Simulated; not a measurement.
Crystal: Al2Os.

```
Os Al
1.0
    -1.57766    1.57766    4.15127
     1.57766   -1.57766    4.15127
     1.57766    1.57766   -4.15127
Os Al
1 2
Direct
  0.00000 0.00000 0.00000
  0.66133 0.66133 0.00000
  0.33867 0.33867 0.00000
```

The cell comes from a database or a generator and needn't be the stable form of this composition.

- Program: an electronic-structure code
- Task: relaxation of cell and atoms
- Functional: BLYP
- Potentials or basis: built-in PAW
- Cutoff: 420 eV (not typed: the program's choice for these potentials)
- k mesh: 12 × 12 × 12
- Occupations: fermi-dirac, width 0.05 eV
- Spin: no spin polarisation

At the start: volume 13.78 Å³/atom.

Q: Where does the relaxation end?

A: It ends after 7 steps and the volume is 14.52 Å³/atom (+5.4 %); space group I4/mmm (No. 139, to 0.05 Å).

Step by step:
```csv
step,energy change (eV),largest force (eV/Å),volume (Å³)
1,0.0000,0.0893,41.33
2,-0.0621,0.0914,44.23
3,-0.0687,0.0175,43.61
4,-0.0689,0.0072,43.53
5,-0.0703,0.0069,43.53
6,-0.0703,0.0001,43.55
7,-0.0703,0.0001,43.55
```

Final structure:
```
Os Al
1.0
    -1.61366    1.61366    4.18101
     1.61366   -1.61366    4.18101
     1.61366    1.61366   -4.18101
Os Al
1 2
Direct
  0.00000 0.00000 0.00000
  0.66163 0.66163 0.00000
  0.33837 0.33837 0.00000
```

Caveat: the plane-wave basis is chosen anew once the cell has moved, so the energies of steps on either side of that aren't comparable; the PAW data sets come from PBE, with cores solved anew for the run's functional, which leaves a small shift of forces and pressure.

The BLYP cell relaxation behind this (3 atoms in its input) took 35 s of wall time on 2 threads of Arm Neoverse N1, with a peak memory of 0.4 GiB. Launch command: `dft run input.yaml --threads 2 --pin off --max-ram 5632MiB --backend cpu --events-out ev --progress --plain --runs-dir out`. The host was shared, and the program was a development build.
